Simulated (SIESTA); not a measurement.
The system is SiO2.

```
CELL_PARAMETERS angstrom
5.06109 0.00000 0.00000
-2.53054 4.38303 0.00000
0.00000 0.00000 5.54050
ATOMIC_POSITIONS crystal
Si 0.50000 0.00000 0.00000
Si 0.50000 0.50000 0.33333
Si 0.00000 0.50000 0.66667
O 0.41726 0.20863 0.16667
O 0.79137 0.20863 0.83333
O 0.20863 0.41726 0.50000
O 0.58274 0.79137 0.16667
O 0.20863 0.79137 0.83333
O 0.79137 0.58274 0.50000
```

The cell comes from a database or a generator and needn't be the stable form of this composition.

Base run:

```yaml
Program: SIESTA 5.4.2
Functional: LDA
Potentials_or_basis: PseudoDojo 0.4 standard (LDA files)
Basis: DZP (energy shift 0.003 Ry)
Grid_cutoff: 800 Ry
Energy_shift: 0.003 Ry
k_mesh: 6 × 6 × 5
Occupations: fermi-dirac, width 0.05 eV
Spin: no spin polarisation
```

Its results: band gap on the k mesh 5.69 eV, indirect (least direct gap 5.90 eV); pressure -0.4 GPa; largest force 0.271 eV/Å.

Q: The run is repeated on the same cell with these changes: functional from LDA to PBEsol; potentials or basis from PseudoDojo 0.4 standard (LDA files) to PseudoDojo 0.4 standard (PBEsol files). What comes out?

A: Band gap on the k mesh 5.78 eV, indirect (least direct gap 5.99 eV); pressure 4.5 GPa; largest force 0.498 eV/Å.

Caveats: an odd mesh through Γ misses points on the zone boundary, where band edges often lie; the basis of atomic orbitals isn't converged, which shifts pressures, moduli and gaps.

Wall time of the runs with 9 atoms in the input: PBEsol single point, 97 s; LDA single point, 98 s. They ran on one thread of Intel Xeon 6975P-C (Granite Rapids). The times give a sense of scale, and aren't a controlled comparison. The hosts were shared with other jobs.
